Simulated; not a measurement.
## Li₃Sb

Computed with an electronic-structure code (plane waves, PAW, 500 eV cutoff): r²SCAN, scalar-relativistic, no spin polarisation, Γ-centred 10×10×10 mesh, 0.05 eV Gaussian smearing. The datasets are the program's generated set soft_2.

```cif
data_structure
_symmetry_space_group_name_H-M 'Fm-3m'
_symmetry_Int_Tables_number 225
_cell_length_a 6.5413
_cell_length_b 6.5413
_cell_length_c 6.5413
_cell_angle_alpha 90.000
_cell_angle_beta 90.000
_cell_angle_gamma 90.000
_cell_volume 279.90
loop_
_atom_site_label
_atom_site_type_symbol
_atom_site_symmetry_multiplicity
_atom_site_Wyckoff_symbol
_atom_site_fract_x
_atom_site_fract_y
_atom_site_fract_z
_atom_site_occupancy
Li1 Li 4 b 0.50000 0.00000 0.00000 1
Li2 Li 8 c 0.25000 0.75000 0.75000 1
Sb1 Sb 4 a 0.00000 0.00000 0.00000 1
```

The chain of runs began from a cell as deposited in COD, expanded in volume.

The pressure at this geometry is 0.0 GPa.

Question: Which orbitals make up the states within about 0.6 eV of each band edge?

Answer: Valence edge: Sb 5p 98 %. Conduction edge: Li 2s 87 %. Shares are among the projected shells; the gap is 1.10 eV.

Density of states (tetrahedra, averaged over 0.5 eV; states/eV per cell of 4 atoms; energy in eV from the Fermi level; projections on Löwdin-orthogonalised atomic orbitals, summed over sites):

```tsv
E	total	Sb 5p	Li 2s	Sb 5s	Li 1s
-4.60	0.12	0.07	0.05	0.00	0.00
-4.10	1.56	1.00	0.48	0.03	0.03
-3.60	1.71	1.18	0.41	0.07	0.03
-3.10	1.56	1.20	0.26	0.04	0.01
-2.60	2.18	1.82	0.21	0.03	0.01
-2.10	1.93	1.67	0.12	0.02	0.00
-1.60	1.65	1.47	0.05	0.02	0.00
-1.10	1.02	0.94	0.02	0.01	0.00
-0.60	0.26	0.25	0.00	0.00	0.00
-0.10	0.00	0.00	0.00	0.00	0.00
0.40	0.01	0.00	0.01	0.00	0.00
0.90	0.24	0.01	0.19	0.02	0.00
1.40	0.56	0.03	0.38	0.03	0.01
1.90	1.23	0.06	0.65	0.06	0.01
2.40	2.13	0.07	0.74	0.14	0.02
2.90	2.15	0.10	0.70	0.12	0.02
3.40	2.05	0.14	0.76	0.06	0.02
3.90	1.76	0.14	0.54	0.05	0.01
```

Formal charges Li⁺, Sb³⁻ balance and leave closed shells on every ion, so a band insulator is expected, and the gap is 1.10 eV.

The lowest excitation takes an electron from Sb back to Li, as in polar semiconductors.

Semilocal functionals underestimate band gaps, commonly by a third or more. Scalar-relativistic only: spin–orbit splittings of the heavy atoms' levels are missing.

The r2SCAN single point behind this (4 atoms in its input) took 12 s on 4 threads of Arm Neoverse V2, with a peak memory of 0.61 GiB. Command: `dft run input.yaml --threads 4 --pin off --max-ram 7168MiB --backend cpu --events-out ev --progress --plain --runs-dir out`. The host was shared, so the time is rough. The program was a development build.
